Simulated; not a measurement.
# Step by step: ThSi₂, relaxation of cell and atoms

These are results of an electronic-structure code, DFT, r2SCAN, all-electron LAPW, scalar-relativistic, not measurements.

Command: `dft run input.yaml --threads 1 --pin off --max-ram 3072MiB --backend cpu --events-out ev --progress --plain --runs-dir out` The run took 87 s on 1 thread of Intel(R) Xeon(R) 6975P-C (Granite Rapids) (shared host).

```yaml
crystal:
  lattice:
    - [3.985, 0.0, 0.0]
    - [-1.9925, 3.4511112341, 0.0]
    - [0.0, 0.0, 4.22]
  atoms:
    - { symbol: Th, position: [0.0, 0.0, 0.0] }
    - { symbol: Si, position: [0.3333333333, 0.6666666667, 0.5] }
    - { symbol: Si, position: [0.6666666667, 0.3333333333, 0.5] }
kpoints:
  mp_grid: { grid: [10, 10, 8] }
scf:
  occupations: { method: fermi_dirac, width: 0.05 }
hamiltonian:
  xc: r2scan
  pseudopotentials: { kind: all_electron, lapw: { basis_error: 0.001 } }
output:
  forces: true
  stress: true
relax:
  f_tol: 0.005
  max_steps: 80
  cell: {}
```

No spin–orbit coupling, which matters for the heavy atoms here.

The cell comes from COD entry 4124656, which wasn't checked; take it as a given geometry.

Each frame lists the cell vectors (Å), then Cartesian positions (Å); symmetry keeps all forces zero. Free energies count from the first step, -735183.3127 eV.

The walk took 6 evaluations in all; steps that aren't listed are left out.

Step 1: E = 0.0 meV, P = 6.94 GPa

```
cell 3.9850 0.0000 0.0000 -1.9925 3.4511 0.0000 0.0000 0.0000 4.2200
Th    0.0000    0.0000    0.0000
Si    0.0000    2.3007    2.1100
Si    1.9925    1.1504    2.1100
```

Step 2: E = -41.1 meV, P = -2.37 GPa

```
cell 4.0706 0.0000 0.0000 -2.0353 3.5253 0.0000 0.0000 0.0000 4.3575
Th    0.0000    0.0000    0.0000
Si    0.0000    2.3502    2.1787
Si    2.0353    1.1751    2.1787
```

Step 3: E = -87.2 meV, P = -0.04 GPa

```
cell 4.1025 0.0000 0.0000 -2.0512 3.5528 0.0000 0.0000 0.0000 4.2027
Th    0.0000    0.0000    0.0000
Si    0.0000    2.3686    2.1014
Si    2.0512    1.1843    2.1014
```

Problem. How does the relaxation end?

Solution. It converges, with a = 4.112 Å, b = 4.112 Å, c = 4.182 Å, α = 90.00°, β = 90.00°, γ = 120.00° (conventional cell, space group P6/mmm). The last solve (on a basis chosen afresh for the final cell, so its energy is not quite comparable) gives E = -88.0 meV, P = 0.00 GPa:
```
cell 4.1120 0.0000 0.0000 -2.0560 3.5611 0.0000 0.0000 0.0000 4.1825
Th    0.0000    0.0000    0.0000
Si    0.0000    2.3741    2.0912
Si    2.0560    1.1870    2.0912
```
